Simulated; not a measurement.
HfOs under strain

These are results of DFT PBE, scalar-relativistic, plane waves, PAW, not measurements. Settings: 420 eV cutoff, 14×14×14 k-mesh, Gaussian smearing of 0.10 eV, no spin polarisation.

Reference structure (relaxed):

```
CELL_PARAMETERS angstrom
3.26064 0.00000 0.00000
0.00000 3.26064 0.00000
0.00000 0.00000 3.26064
ATOMIC_POSITIONS crystal
Hf 0.00000 0.00000 0.00000
Os 0.50000 0.50000 0.50000
```

Deformation: c alone is stretched, the rest of the cell is held and the atoms relax, all within the symmetry that the strain leaves. Energies are extrapolated to zero smearing.

Spin–orbit coupling is left out, which can shift energies with elements as heavy as these.

```tsv
strain (%)	ΔE (meV/atom)	a (Å)	b (Å)	c (Å)
-4.5	49.6	3.261	3.261	3.114
-3.0	21.3	3.261	3.261	3.163
-1.5	5.1	3.261	3.261	3.212
+0.0	0.0	3.261	3.261	3.261
+1.5	4.9	3.261	3.261	3.310
+3.0	18.9	3.261	3.261	3.358
+4.5	41.3	3.261	3.261	3.407
```

What stiffness (1/V) d²E/dε² at zero strain does a cubic fit over all points give?

A cubic fit gives (1/V) d²E/dε² = 415 GPa at zero strain (the elastic constant along c at held a and b).

Run times: 7 of the runs behind this (PBE single point; inputs of 2 atoms) needed 5.6 to 16 s of wall time each (median 12 s), on one thread (processor not recorded). Launch command of the longest: `dft run input.yaml --threads 1 --pin off --max-ram 1331MiB --backend cpu --events-out ev --progress --plain --runs-dir out`. The program was a development build.
